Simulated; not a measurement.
NiTe$_{2}$: constraining the magnetisation

We look at NiTe$_{2}$: an experimental structure (space group P-3m1), with 3 atoms per cell. Source: COD entry 9000030; it may be a high-temperature, high-pressure or metastable form.

```xyz
3
Lattice="3.8350 0.0000 0.0000 -1.9175 3.3212 0.0000 0.0000 0.0000 5.2550" Properties=species:S:1:pos:R:3 pbc="T T T"
Ni    0.0000    0.0000    0.0000
Te    0.0000    2.2141    1.3137
Te    1.9175    1.1071    3.9413
```

Site labels below count the atoms in this order, from 1.

Computed with an electronic-structure code, DFT, PBE+U, PAW, plane waves, scalar-relativistic.

```yaml
Hubbard_term_Dudarev_form: U − J = 6.2 eV on Ni d, on Löwdin-orthonormalised all-electron atomic orbitals
Plane-wave_cutoff: 420 eV
k-point_mesh: 6×6×4 (Γ-centred)
Occupations: Gaussian smearing, 0.1 eV
Valence_electrons: 50
```

Site moments are integrals over atomic spheres and don't add up to the total.

A small moment in a metal is sensitive to the mesh and the smearing. A static U favours moments and orbital order; the result depends on U and need not be the measured state.

For a metal this mesh leaves errors of several meV/atom.

The total moment of the cell is held fixed (separate Fermi levels for the two spins), shared at the start among the Ni atoms with one sign; no search for lower states follows. F is the free energy per cell, and F(lowest) that of the lowest run, the runs with a free moment included. A row is the solution that its start led to, not a proven minimum at that M. The run at M = 0 starts without moments and gives the spin-unpolarised solution. The cell holds one magnetic atom, so only parallel order fits; orders in a larger cell may lie lower. The program warns that the SCF threshold is loose for stress, so pressures can be off by 0.1 GPa or more.

The run at M = 0.71 μB took 19 s on 2 threads of Intel(R) Xeon(R) Processor @ 2.50GHz (Skylake/Cascade Lake) (shared host), peak memory 0.47 GiB.

```
fixed M (μB/cell)  F − F(lowest) (meV/cell)  moments of Ni1 (μB)  pressure (GPa)
             0.00                         2                 0.00             2.1
             0.18                         2                 0.23             2.4
             0.36                         3                 0.41             3.0
             0.53                        17                 0.53             3.6
             0.71                        46                 0.59             3.9
             0.89                        93                 0.64             4.3
             1.07                       166                 0.69             4.7
             1.25                       253                 0.75             5.4
             1.42                       345                 0.79             5.9
```

The lowest fixed-moment run is the one at M = 0.18 μB (2 meV). With the constraint released: “usual moment, free total moment [Ni1 2.00 μB]” ends at 0.29 μB, 0 meV; “usual moment scaled by 0.1, free total moment [Ni1 0.20 μB]” ends at 0.08 μB, 1 meV.
